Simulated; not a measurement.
**TaHO3, one structure, two calculations**

Cell: a computed structure from the Materials Project (it need not be an observed phase), taken as it stands.

Space group I4_1/amd:1 (No. 141); a = 7.7552, c = 10.2359 Å.

| site | Wyckoff | site symmetry | x | y | z |
| --- | --- | --- | --- | --- | --- |
| Ta | 8c | .2/m. | 0.7500 | 0.5000 | 0.3750 |
| H | 8e | 2mm. | 0.0000 | 0.0000 | 0.6989 |
| O9 | 8e | 2mm. | 0.0000 | 0.0000 | 0.7939 |
| O10 | 16g | ..2 | 0.6753 | 0.3247 | 0.5000 |

One atom of each set is listed; the run and its k-mesh use a cell of 20 atoms with edges of 7.50, 7.50, 7.50 Å.

First run. Level of theory: DFT, PBE, plane waves and PAW, scalar-relativistic, 420 eV cutoff, Γ-centred 4×4×4 k-points, Fermi–Dirac smearing 0.02 eV.

```
site  V_zz (10²¹ V/m²)     η
  Ta              48.6  0.12
   H              4.19  0.08
  O9             11.49  0.89
 O10              0.94  0.10
```

Second run. The same atoms and settings, except that spin–orbit coupling is included (fully relativistic PAW files).

(1) What does the second run give?

## Answers

(1) 

```json
{"site": "Ta", "V_zz": "49.1", "η": "0.13", "change of V_zz": "+0.46"}
{"site": "H", "V_zz": "4.19", "η": "0.08", "change of V_zz": "0.00"}
{"site": "O9", "V_zz": "11.49", "η": "0.90", "change of V_zz": "0.00"}
{"site": "O10", "V_zz": "0.94", "η": "0.02", "change of V_zz": "0.00"}
```

The largest change of V_zz is on Ta, from 48.6 to 49.1. In per cent, |V_zz| changes by +1 on Ta, 0 on H, 0 to +1 on O (all sites that start above 0.5).

With these PAW files V_zz is typically within 2 to 3 % of all-electron values, but misses above 10 % occur on Ta.

Of two timed runs behind this (inputs of 20 atoms), the shorter needed 21 s of wall time and the longer 2.6 min, on one thread of Intel Xeon Platinum 8488C (Sapphire Rapids). Launch command: `dft run input.yaml --threads 1 --pin off --max-ram 2560MiB --backend cpu --events-out ev --progress --plain --runs-dir out`. The hosts were shared, so the times are rough. The program was a development build.
